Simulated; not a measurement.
Fe2O3 (Hematite): single point with HSE06

The system is Fe2O3 (Hematite).

```
CELL_PARAMETERS angstrom
2.51900 1.45435 4.59067
-2.51900 1.45435 4.59067
0.00000 -2.90869 4.59067
ATOMIC_POSITIONS crystal
Fe 0.35530 0.35530 0.35530
Fe 0.14470 0.14470 0.14470
Fe 0.64470 0.64470 0.64470
Fe 0.85530 0.85530 0.85530
O 0.55590 0.25000 0.94410
O 0.25000 0.94410 0.55590
O 0.94410 0.55590 0.25000
O 0.44410 0.75000 0.05590
O 0.75000 0.05590 0.44410
O 0.05590 0.44410 0.75000
```

```yaml
Program: an electronic-structure code
Task: single point
Functional: HSE06
Potentials_or_basis: built-in PAW
Cutoff: "420 eV (not typed: the program's choice for these potentials)"
k_mesh: 4 × 4 × 4
Occupations: fermi-dirac, width 0.05 eV
Spin: collinear spin, ferromagnetic start
Starting_moments: "[3.0, 3.0, 3.0, 3.0, 0.0, 0.0, 0.0, 0.0, 0.0, 0.0] μB"
```

- Pressure: 4.2 GPa
- Largest force: 0.168 eV/Å
- Band gap on the k mesh: 2.26 eV, indirect (least direct gap 2.56 eV)
- Net moment: 20.00 μB per cell
- Absolute moment: 20.02 μB per cell
- Site moments: Fe +4.02; O +0.39 μB

Forces in eV/Å, atoms in the order of the input:
```
Fe   0.000  0.000 -0.168
Fe   0.000  0.000  0.168
Fe   0.000  0.000  0.168
Fe   0.000  0.000 -0.168
O   -0.063 -0.109  0.000
O   -0.063  0.109  0.000
O    0.126  0.000  0.000
O    0.063  0.109  0.000
O    0.063 -0.109  0.000
O   -0.126  0.000  0.000
```

Stress tensor (GPa, compression positive):
```
5.29 0.00 0.00
0.00 5.29 0.00
0.00 0.00 1.89
```

Levels at points of the mesh, in eV from the valence-band top:
Spin up:
```tsv
k point	band 56	band 57	band 58	band 59	band 60	band 61	band 62	band 63	band 64	band 65
(0.00, 0.00, 0.00)	-1.26	-0.64	-0.64	0.00	0.00	5.68	9.65	12.01	12.38	13.03
(0.00, 0.00, -0.50)	-1.34	-1.07	-1.07	-0.52	-0.52	9.13	9.13	10.60	10.60	12.42
(0.00, -0.50, -0.50)	-1.65	-0.87	-0.38	-0.34	-0.33	9.63	9.82	10.82	10.87	11.72
(-0.50, -0.50, -0.50)	-1.82	-0.46	-0.46	-0.46	-0.46	8.39	8.39	12.53	12.53	13.24
```
Spin down:
```csv
k point,band 37,band 38,band 39,band 40,band 41,band 42,band 43,band 44
"(0.00, 0.00, 0.00)",-2.17,-1.14,-1.14,-1.08,2.59,2.70,2.70,3.06
"(0.00, 0.00, -0.50)",-2.23,-2.23,-1.26,-1.26,2.41,2.41,3.16,3.16
"(0.00, -0.50, -0.50)",-2.15,-2.15,-1.81,-1.42,2.48,2.57,2.76,2.76
"(-0.50, -0.50, -0.50)",-1.77,-1.77,-1.77,-1.77,3.00,3.00,3.00,3.00
```

It took 53 s on 1 × NVIDIA H100 80GB HBM3 with 2 threads of AMD EPYC 7R13 Processor (Zen 3), on a shared host, peak memory 2.6 GiB.

Caveat: the magnetic or orbital state may not be the lowest; the pressure holds a Pulay correction of +0.7 GPa for the finite cutoff; only a ferromagnetic start was run, and an antiferromagnetic order may lie lower in energy; the PAW data sets come from PBE, with cores solved anew for the run's functional, which leaves a small shift of forces and pressure; the thresholds are loose for stress. A k mesh can miss the band edges.
